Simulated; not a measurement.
# MnPt3 (Pm-3m): reference runs, part 2 of 2

### Step 6. Single point, PBE, collinear spin, ferromagnetic start, 14.53 Å³/atom (volume scaled by 0.98)

File input.yaml:

```yaml
crystal:
  lattice:
    - [3.8738247147, 0.0, 0.0]
    - [0.0, 3.8738247147, 0.0]
    - [0.0, 0.0, 3.8738247147]
  atoms:
    - { symbol: Pt, position: [0.5, 0.5, 0.0] }
    - { symbol: Pt, position: [0.5, 0.0, 0.5] }
    - { symbol: Pt, position: [0.0, 0.5, 0.5] }
    - { symbol: Mn, position: [0.0, 0.0, 0.0], spin: 4.0 }
hamiltonian:
  xc: pbe
  pseudopotentials: { kind: paw }
magnetization:
  spin_polarized: true
kpoints:
  mp_grid: { grid: [7, 7, 7] }
scf:
  occupations: { method: fermi_dirac, width: 0.05 }
output:
  forces: true
  stress: true
  eigenvalues: true
```

Potentials or basis: built-in PAW.

Started as:

```
$ dft run input.yaml --threads 2 --pin off --max-ram 5632MiB --backend cpu --events-out ev --progress --plain --runs-dir out
```

Run time: 9.8 s. Hardware: 2 threads of Intel Xeon at 2.50GHz (Skylake/Cascade Lake), shared host; peak memory 0.43 GiB.

The run converged. Its results:

| Property | Result |
| --- | --- |
| Free energy | -41469.2282 eV |
| Pressure | 9.9 GPa |
| Band gap on the k mesh | none (metal or under the smearing width) |
| Net moment | 4.22 μB per cell |
| Absolute moment | 4.45 μB per cell |
| Site moments | Pt +0.16; Mn +3.73 μB |

### Step 7. Single point, PBE, collinear spin, ferromagnetic start, 14.83 Å³/atom

input.yaml, as its differences from that of step 6:

```diff
@@ -2,5 +2,5 @@
   lattice:
-    - [3.8738247147, 0.0, 0.0]
-    - [0.0, 3.8738247147, 0.0]
-    - [0.0, 0.0, 3.8738247147]
+    - [3.9, 0.0, 0.0]
+    - [0.0, 3.9, 0.0]
+    - [0.0, 0.0, 3.9]
   atoms:
```

Potentials or basis: built-in PAW.

Started as:

```
$ dft run input.yaml --threads 2 --pin off --max-ram 5632MiB --backend cpu --events-out ev --progress --plain --runs-dir out
```

Log:

```text
Warning: RAYON_NUM_THREADS=2 ignored (pool sized by the plan → 2); use --threads N
Engine: dft, x86_64-unknown-linux-gnu
[... 80 lines left out ...]
  k-point 1 ↑: bands = ["-77.0389", "-77.0060", "-77.0044", "-59.5558", "-31.4367", "-31.4367", "-31.4300", "-31.2065", "-31.2065", "-31.2044", "-31.1237", "-31.1131", "-31.1131", "-28.2945", "-28.2936", "-28.2936", "11.9619", "14.6468", "15.1708", "15.3012", "15.3918", "15.4515", "15.4515", "17.9604", "18.2169", "18.2169", "19.6913", "19.8994", "20.4927", "20.4927", "20.8094", "20.9484", "21.2549", "21.3354", "21.3718", "21.3718", "22.0201", "22.0807", "24.5152", "24.5152", "29.6977", "30.0248", "32.3092", "32.5132"]
  k-point 2 ↑: bands = ["-77.0347", "-77.0103", "-77.0044", "-59.5558", "-31.4131", "-31.4131", "-31.3852", "-31.2158", "-31.2158", "-31.2059", "-31.1709", "-31.1271", "-31.1271", "-28.2977", "-28.2948", "-28.2948", "12.7091", "15.0433", "15.3447", "15.6574", "15.8623", "15.9118", "15.9118", "17.5777", "18.4923", "18.4923", "19.1567", "19.1567", "19.2664", "20.0475", "20.0950", "20.2422", "20.4430", "20.6406", "20.6406", "20.9660", "21.2494", "22.0216", "26.4017", "26.4017", "29.3532", "29.4648", "31.7005", "31.7005"]
  k-point 19 ↓: bands = ["-76.9105", "-76.9087", "-76.9087", "-55.4513", "-31.4475", "-31.2389", "-31.2378", "-31.2378", "-31.0382", "-31.0382", "-30.9609", "-30.9609", "-30.9597", "-24.2739", "-24.2733", "-24.2733", "14.7799", "14.9877", "14.9877", "15.1019", "17.6487", "17.6487", "17.8473", "18.3446", "18.7243", "18.7243", "19.3611", "19.3611", "20.2122", "20.3636", "20.3636", "21.0756", "21.7287", "22.3656", "22.3656", "23.3687", "23.3687", "23.8503", "23.9423", "23.9423", "27.5038", "27.5038", "28.1656", "30.1068"]
```

It took 10 s on 2 threads of Intel Xeon at 2.50GHz (Skylake/Cascade Lake), shared host; peak memory 0.44 GiB.

Results:

| Item | Value |
| --- | --- |
| Free energy | -41469.2823 eV |
| Pressure | 4.8 GPa |
| Band gap on the k mesh | none (metal or under the smearing width) |
| Net moment | 4.23 μB per cell |
| Absolute moment | 4.47 μB per cell |
| Site moments | Pt +0.16; Mn +3.76 μB |

### Step 8. Single point, PBE, collinear spin, ferromagnetic start, 15.13 Å³/atom (volume scaled by 1.02)

input.yaml, as its differences from that of step 7:

```diff
@@ -2,5 +2,5 @@
   lattice:
-    - [3.9, 0.0, 0.0]
-    - [0.0, 3.9, 0.0]
-    - [0.0, 0.0, 3.9]
+    - [3.9258285673, 0.0, 0.0]
+    - [0.0, 3.9258285673, 0.0]
+    - [0.0, 0.0, 3.9258285673]
   atoms:
```

Started as:

```
$ dft run input.yaml --threads 2 --pin off --max-ram 5632MiB --backend cpu --events-out ev --progress --plain --runs-dir out
```

Wall time 8.7 s (2 threads of Intel Xeon at 2.50GHz (Skylake/Cascade Lake), shared host); peak memory 0.44 GiB.

It converged, with:

| Quantity | Value |
| --- | --- |
| Free energy | -41469.3001 eV |
| Pressure | 0.2 GPa |
| Band gap on the k mesh | none (metal or under the smearing width) |
| Net moment | 4.24 μB per cell |
| Absolute moment | 4.49 μB per cell |
| Site moments | Pt +0.15; Mn +3.79 μB |

### Step 9. Single point, PBE, collinear spin, ferromagnetic start, 15.42 Å³/atom (volume scaled by 1.04)

input.yaml, as its differences from that of step 8:

```diff
@@ -2,5 +2,5 @@
   lattice:
-    - [3.9258285673, 0.0, 0.0]
-    - [0.0, 3.9258285673, 0.0]
-    - [0.0, 0.0, 3.9258285673]
+    - [3.9513216749, 0.0, 0.0]
+    - [0.0, 3.9513216749, 0.0]
+    - [0.0, 0.0, 3.9513216749]
   atoms:
```

Potentials or basis: built-in PAW.

Started as:

```
$ dft run input.yaml --threads 2 --pin off --max-ram 5632MiB --backend cpu --events-out ev --progress --plain --runs-dir out
```

Wall time 9.8 s (2 threads of Intel Xeon at 2.50GHz (Skylake/Cascade Lake), shared host); peak memory 0.44 GiB.

The run converged. Its results:

| Item | Value |
| --- | --- |
| Free energy | -41469.2860 eV |
| Pressure | -3.9 GPa |
| Band gap on the k mesh | none (metal or under the smearing width) |
| Net moment | 4.24 μB per cell |
| Absolute moment | 4.51 μB per cell |
| Site moments | Pt +0.14; Mn +3.83 μB |

### Step 10. Single point, PBE, collinear spin, ferromagnetic start, 15.72 Å³/atom (volume scaled by 1.06)

input.yaml, as its differences from that of step 9:

```diff
@@ -2,5 +2,5 @@
   lattice:
-    - [3.9513216749, 0.0, 0.0]
-    - [0.0, 3.9513216749, 0.0]
-    - [0.0, 0.0, 3.9513216749]
+    - [3.9764900074, 0.0, 0.0]
+    - [0.0, 3.9764900074, 0.0]
+    - [0.0, 0.0, 3.9764900074]
   atoms:
```

Started as:

```
$ dft run input.yaml --threads 2 --pin off --max-ram 5632MiB --backend cpu --events-out ev --progress --plain --runs-dir out
```

Run time: 9.8 s. Hardware: 2 threads of Intel Xeon at 2.50GHz (Skylake/Cascade Lake), shared host; peak memory 0.44 GiB.

Results (log left out):

- Free energy: -41469.2436 eV
- Pressure: -7.5 GPa
- Band gap on the k mesh: none (metal or under the smearing width)
- Net moment: 4.24 μB per cell
- Absolute moment: 4.53 μB per cell
- Site moments: Pt +0.13; Mn +3.86 μB

### Step 11. Equation of state, PBE, collinear spin, ferromagnetic start

Potentials or basis: built-in PAW.

This step only gathers the single runs of the series.

Results:

- Equilibrium volume: 15.14 Å³/atom
- Bulk modulus: 219 GPa
- Pressure derivative of the bulk modulus: 5.3

Energy against volume, from the lowest point:
| volume (Å³/atom) | energy (meV/atom) |
| --- | --- |
| 13.940 | 77.01 |
| 14.237 | 41.71 |
| 14.533 | 17.97 |
| 14.830 | 4.46 |
| 15.126 | 0.00 |
| 15.423 | 3.53 |
| 15.720 | 14.12 |

Spin-orbit coupling is left out, which matters for the levels of Pt. Zero-point motion and thermal expansion aren't in these numbers.

### Step 12. Overview

```tsv
task	cell	gap on the mesh (eV)	pressure (GPa)	moment (μB)
single point	as given	none	4.8	4.23
single point	atoms moved at random, drawn with an rms of 0.05 Å	none	5.2	4.23
equation of state	as given	-	-	-
```

Alike in all rows: level PBE; potentials or basis built-in PAW; spin collinear, ferromagnetic start; k mesh 7 × 7 × 7; cutoff (eV) 420; smearing fermi-dirac 0.05 eV.

Absolute energies hang on the potentials; compare differences alone.
